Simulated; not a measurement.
## Sr₂SnO₄ under strains and displacements

Computed with DFT r2SCAN, scalar-relativistic, plane waves, PAW.

Plane waves to 500 eV, a k mesh through Γ of 8×8×8 on the computed 7-atom cell and Gaussian smearing (0.02 eV); no spin polarisation.

Reference cell:

```
CELL_PARAMETERS angstrom
-2.01850 2.01850 6.26500
2.01850 -2.01850 6.26500
2.01850 2.01850 -6.26500
ATOMIC_POSITIONS crystal
Sr 0.35300 0.35300 0.00000
Sr 0.64700 0.64700 0.00000
Sn 0.00000 0.00000 0.00000
O 0.15300 0.15300 0.00000
O 0.84700 0.84700 0.00000
O 0.00000 0.50000 0.50000
O 0.50000 0.00000 0.50000
```

Each variant moves atoms of this cell by the vectors given, if any (Å), and then applies a symmetric strain (tensor components, Cartesian axes). The reference cell isn't relaxed at this level. Energies are per atom at zero smearing, counted from the reference cell. Pressure is positive in compression.

1. strain (xx yy zz yz xz xy, %) -0.02 1.78 1.18 0.00 0.00 0.00; moves: Sr1 (0.000, 0.053, 0.027); Sr2 (0.000, 0.053, -0.027); Sn3 (0.000, -0.115, 0.000); O4 (0.000, 0.009, 0.033); O5 (0.000, 0.009, -0.033); O6 (0.000, 0.031, 0.000); O7 (0.000, -0.040, 0.000)
2. strain (xx yy zz yz xz xy, %) 2.68 2.68 -6.32 0.00 0.00 0.00; moves: Sr1 (0.000, 0.000, 0.012); Sr2 (0.000, 0.000, -0.012); O4 (0.000, 0.000, 0.111); O5 (0.000, 0.000, -0.111); O6 (0.000, 0.000, -0.010); O7 (0.000, 0.000, 0.010)
3. no strain; moves: Sr1 (-0.075, 0.098, -0.085)
4. strain (xx yy zz yz xz xy, %) -4.21 -4.21 4.79 0.00 0.00 0.00; moves: Sr1 (0.000, 0.000, -0.008); Sr2 (0.000, 0.000, 0.008); O4 (0.000, 0.000, -0.112); O5 (0.000, 0.000, 0.112); O6 (0.000, 0.000, 0.009); O7 (0.000, 0.000, -0.009)

The reference cell has pressure 7.21 GPa, largest force 3.551 eV/Å and gap 4.01 eV.

| result | ΔE (meV/atom) | P (GPa) | largest force (eV/Å) | gap on mesh (eV) |
| --- | --- | --- | --- | --- |
| A | 11.4 | 7.22 | 3.77 | 3.92 |
| B | -19.9 | 1.70 | 2.06 | 3.70 |
| C | 156.5 | 18.91 | 5.61 | 4.07 |
| D | 15.3 | 8.94 | 2.11 | 4.07 |

(1) Which variant gave which result?

Results:

(1) A is 3, B is 1, C is 4, D is 2. The pressure falls as the cell grows: from the smallest volume to the largest the variants are 4, 2, 3, 1.

Cost: 5 runs of about 6.6 core-minutes in all, on Arm Neoverse V2 (shared hosts).